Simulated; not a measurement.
Crystal: CuO (Tenorite).

```
CELL_PARAMETERS angstrom
2.34185 -1.71130 0.00000
2.34185 1.71130 0.00000
-0.85003 0.00000 5.05787
ATOMIC_POSITIONS crystal
Cu 0.50000 0.00000 0.50000
Cu 0.00000 0.50000 0.00000
O 0.41840 0.58160 0.75000
O 0.58160 0.41840 0.25000
```

* Program: an electronic-structure code
* Task: relaxation of cell and atoms
* Functional: rPW86-PBE
* Dispersion: rVV10
* Potentials or basis: built-in PAW
* Cutoff: 420 eV (not typed: the program's choice for these potentials)
* k mesh: 10 × 10 × 5
* Occupations: fermi-dirac, width 0.05 eV
* Spin: no spin polarisation

At the start: volume 10.13 Å³/atom.

Q: Where does the relaxation end?

A: It ends after 23 steps and the volume is 11.28 Å³/atom (+11.3 %); space group P4_2/mmc (No. 131, to 0.05 Å).

Step by step:
```csv
step,energy change (eV),largest force (eV/Å),volume (Å³)
1,0.0000,0.2143,40.54
2,-0.0653,0.2226,42.15
3,-0.1017,0.1039,43.99
4,-0.1116,0.0145,43.79
5,-0.1189,0.0187,43.97
6,-0.1205,0.0000,43.90
7,-0.1205,0.0000,43.90
8,-0.1717,0.0003,43.90
9,-0.1944,0.0061,44.59
10,-0.1983,0.0206,44.93
11,-0.1991,0.0008,44.88
12,-0.1989,0.0004,44.90
13,-0.1991,0.0002,44.88
14,-0.2144,0.0019,44.88
15,-0.2186,0.0007,45.03
16,-0.2189,0.0003,45.11
17,-0.2190,0.0000,45.10
18,-0.2217,0.0002,45.10
19,-0.2223,0.0021,45.13
20,-0.2222,0.0014,45.13
21,-0.2226,0.0014,45.13
22,-0.2226,0.0001,45.14
23,-0.2226,0.0001,45.14
```

Final structure:
```
Cu O
1.0
     2.08441   -2.08180    0.16289
     2.08441    2.08180    0.16289
    -0.40478    0.00000    5.16924
Cu O
2 2
Cartesian
  0.8398 -1.0409 2.6661
  1.0422 1.0409 0.0814
  1.7808 0.0002 4.0398
  1.9832 -0.0002 1.4552
```

Caveat: the plane-wave basis is chosen anew once the cell has moved, so the energies of steps on either side of that aren't comparable; the pressure holds a Pulay correction of +0.7 GPa for the finite cutoff; the volume moved by +11 % from the deposited cell, more than functionals usually miss; the run has no spin polarisation; the PAW data sets come from PBE, with cores solved anew for the run's functional, which leaves a small shift of forces and pressure.

Time and hardware: a run of the calculation behind this (4 atoms in its input) took 1.7 min on 2 threads of Arm Neoverse V1, with a peak memory of 0.47 GiB. The command was `dft run input.yaml --threads 2 --pin off --max-ram 5120MiB --backend cpu --events-out ev --progress --plain --runs-dir out`. The host was shared, and the program was a development build.
